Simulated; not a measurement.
**One relaxed cell of CaZn2As2 at several levels**

A database entry relaxed whole under PBEsol at zero pressure (P-3m1, No. 164):

```xyz
5
Lattice="4.1208 0.0000 0.0000 -2.0604 3.5687 0.0000 0.0000 0.0000 6.9000" Properties=species:S:1:pos:R:3 pbc="T T T"
Ca    0.0000    0.0000    0.0000
Zn    0.0000    2.3791    4.3508
Zn    2.0604    1.1896    2.5492
As    0.0000    2.3791    1.7738
As    2.0604    1.1896    5.1262
```

Its volume is 20.29 Å³ an atom, -3.5 % against the entry's 21.03, a cell as deposited in COD (1977).

Single points on this cell with plane-wave PAW DFT (hybrids 420 eV; fermi-dirac occupations of width 0.020 eV; no moments): HSE06 on a 6×6×4 Γ-centred mesh; PBE0 on a 6×6×4 Γ-centred mesh. A PBEsol run on the same cell placed the band edges, to judge whether these meshes hold them.

Problem. How do gap, pressure and charges move from level to level?

Solution. The runs give:

| level | gap (eV), or kind | pressure (GPa) | Bader charge of Ca (e) | Bader charge of Zn (e) | Bader charge of As (e) |
| --- | --- | --- | --- | --- | --- |
| HSE06 | 1.29 | 2.8 | +1.44 | +0.60 | -1.32 |
| PBE0 | 1.92 | 2.6 | +1.44 | +0.60 | -1.32 |

PBE0 keeps its exact exchange at long range, where HSE06 screens it, and its gap is wider by 0.63 eV on their common mesh.

Caveats: the relaxation kept the start's symmetry; HSE06 is read on its mesh and at the zone's corners, PBE0 on its mesh alone; hybrid pressures are good to a few tenths of a GPa; no spin-orbit coupling, which narrows gaps of heavier elements; pressure is positive in compression.

Cost: 4 timed runs behind this (inputs of 5 atoms) needed 18 s to 6.2 min of wall time each, on 2 threads of Arm Neoverse V1. Launch command: `dft run input.yaml --threads 2 --pin off --max-ram 5632MiB --backend cpu --events-out ev --progress --plain --runs-dir out`. The hosts were shared, so the times are rough. The program was a development build.
